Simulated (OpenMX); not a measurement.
Crystal: CdO.

```
CELL_PARAMETERS angstrom
3.64389 0.00000 0.00000
-1.82195 3.15571 0.00000
0.00000 0.00000 5.72849
ATOMIC_POSITIONS crystal
Cd 0.33333 0.66667 0.99866
Cd 0.66667 0.33333 0.49866
O 0.33333 0.66667 0.38624
O 0.66667 0.33333 0.88624
```

Measurements of this composition are mostly on another form, of space group No. 225.

```yaml
Program: OpenMX 3.8.5
Task: single point
Functional: PBE
Potentials_or_basis: OpenMX 2013 PBE set, Cd7.0-s3p2d2, O6.0-s2p2d1, grid cutoff 500 Ry
k_mesh: 9 × 9 × 5
Occupations: fermi-dirac, width 0.05 eV
Spin: no spin polarisation
```

On this cell: pressure 3.4 GPa; largest force 0.047 eV/Å; band gap on the k mesh none (metal or under the smearing width).

The same run follows on a disturbed copy (atoms moved at random, drawn with an rms of 0.05 Å):

```
Cd O
1.0
     3.64389    0.00000    0.00000
    -1.82195    3.15571    0.00000
     0.00000    0.00000    5.72849
Cd O
2 2
Direct
  0.33634 0.66832 0.00721
  0.67135 0.33559 0.50584
  0.32214 0.65185 0.38468
  0.65250 0.32506 0.88577
```

Question: What does the disturbed cell give?

Answer: The energy (extrapolated to zero smearing) moves by +7.1 meV/atom; pressure 3.7 GPa; largest force 0.450 eV/Å; band gap on the k mesh none (metal or under the smearing width).

Forces on the atoms (eV/Å):
```
Cd  -0.230 -0.145 -0.322
Cd  -0.170 -0.285 -0.156
O    0.165  0.297  0.295
O    0.239  0.140  0.182
```

Caveats: the basis of atomic orbitals isn't converged, which shifts pressures, moduli and gaps.

Run times: of two timed runs behind this (PBE single point; inputs of 4 atoms), the shorter took 2.6 min of wall time and the longer 2.7 min, on one thread of Arm Neoverse V1. Launch command: `openmx CdO.dat -nt 1 > CdO.std`. The hosts were shared, so the times are rough.
